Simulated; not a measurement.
**YbSn₃, single run**

input.yaml:

```yaml
crystal:
  lattice:
    - [4.63407648, 0.0, 0.0]
    - [0.0, 4.63407648, 0.0]
    - [0.0, 0.0, 4.63407648]
  atoms:
    - { symbol: Sn, position: [0.0, 0.5, 0.5] }
    - { symbol: Sn, position: [0.5, 0.0, 0.5] }
    - { symbol: Sn, position: [0.5, 0.5, 0.0] }
    - { symbol: Yb, position: [0.0, 0.0, 0.0] }
  symmetry: { tolerance: 0.0003 }
kpoints:
  mp_grid: { grid: [4, 4, 4], shift: [0, 0, 0] }
magnetization:
  spin_polarized: false
scf:
  occupations: { method: tetrahedron }
  max_iter: 50
hamiltonian:
  pseudopotentials: { kind: paw }
  xc: lda
  hubbard: { sites: [{ species: Sn, l: g, u_eff: 30.0 }] }
basis:
  ecutwfc: 420
output:
  forces: true
  stress: true
  eigenvalues: true
```

The command:

```bash
dft run input.yaml --threads 1 --pin off --max-ram 2560MiB --backend cpu --events-out ev --progress --plain --runs-dir out
```

Origin of the cell: a database entry, scaled a little.

Output:

```
Error: YAML parse error: error: line 22 column 12: hamiltonian.hubbard: unknown variant `g`, expected one of `s`, `p`, `d`, `f`
  --> <input>:22:12
   |
20 |   pseudopotentials: { kind: paw }
21 |   xc: lda
22 |   hubbard: { sites: [{ species: Sn, l: g, u_eff: 30.0 }] }
   |            ^ hamiltonian.hubbard: unknown variant `g`, expected one of `s`, `p`, `d`, `f`
23 | basis:
24 |   ecutwfc: 420
   |
```

What went wrong?

It holds a U on a shell that isn't there: `hamiltonian.hubbard` typed as { sites: [{ species: Sn, l: g, u_eff: 30.0 }] }. The input was rejected before any iteration.

Cost: the run behind this (4 atoms in its input) lasted 0.01 s of wall time on one thread of Arm Neoverse V1. The host was shared, so the time is rough. The program was a development build.
